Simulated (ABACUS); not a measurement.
Crystal: TaS2.

```
Ta S
1.0
     3.35000    0.00000    0.00000
    -1.67500    2.90119    0.00000
     0.00000    0.00000    5.86000
Ta S
1 2
Direct
  0.00000 0.00000 0.00000
  0.66667 0.33333 0.75000
  0.33333 0.66667 0.25000
```

- Program: ABACUS 3.10.1
- Task: single point
- Functional: PBE
- Potentials or basis: PseudoDojo NC SR 0.4.1 PBE standard
- Cutoff: 1361 eV
- Density cutoff: 5442 eV
- Basis: DZP LCAO (the cutoffs set its grid)
- k mesh: 9 × 9 × 5
- Occupations: fermi-dirac, width 0.05 eV
- Spin: no spin polarisation

On this cell: pressure 10.4 GPa; largest force 1.349 eV/Å; band gap on the k mesh none (metal or under the smearing width).

The same run follows on a disturbed copy (atoms moved at random, drawn with an rms of 0.05 Å):

```
CELL_PARAMETERS angstrom
3.35000 0.00000 0.00000
-1.67500 2.90119 0.00000
0.00000 0.00000 5.86000
ATOMIC_POSITIONS crystal
Ta 0.00412 0.00031 0.00212
S 0.66602 0.33219 0.74854
S 0.32466 0.66450 0.24582
```

**Question.** What changes?

**Answer.** The energy (extrapolated to zero smearing) moves by +13.4 meV/atom; pressure 11.3 GPa; largest force 1.927 eV/Å; band gap on the k mesh none (metal or under the smearing width).

Forces in eV/Å, atoms in the order of the input:
```
Ta  -0.328 -0.059 -0.782
S    0.022  0.018 -1.120
S    0.306  0.041  1.902
```

Stress tensor (GPa, compression positive):
```
 9.69 -0.67  1.10
-0.67  9.86  0.08
 1.10  0.08 14.43
```

Caveats: the atomic orbitals were generated for these runs and aren't a published set; the basis of atomic orbitals isn't converged, which shifts pressures, moduli and gaps; this functional lacks dispersion, which binds the layers, so the pressure and a relaxed spacing across them are unreliable (some runs); forces of over 1 eV/Å show positions far from the minimum, so gaps and moduli don't describe the material at rest (some runs).

Timing: of two timed runs behind this (PBE single point; inputs of 3 atoms), the shorter took 6.3 s of wall time and the longer 11 s, on 4 MPI ranks of AMD EPYC 7B13 (Zen 3). Launch command: `OMP_NUM_THREADS=1 mpirun -np 4 abacus > log`. The hosts were shared, so the times are rough.
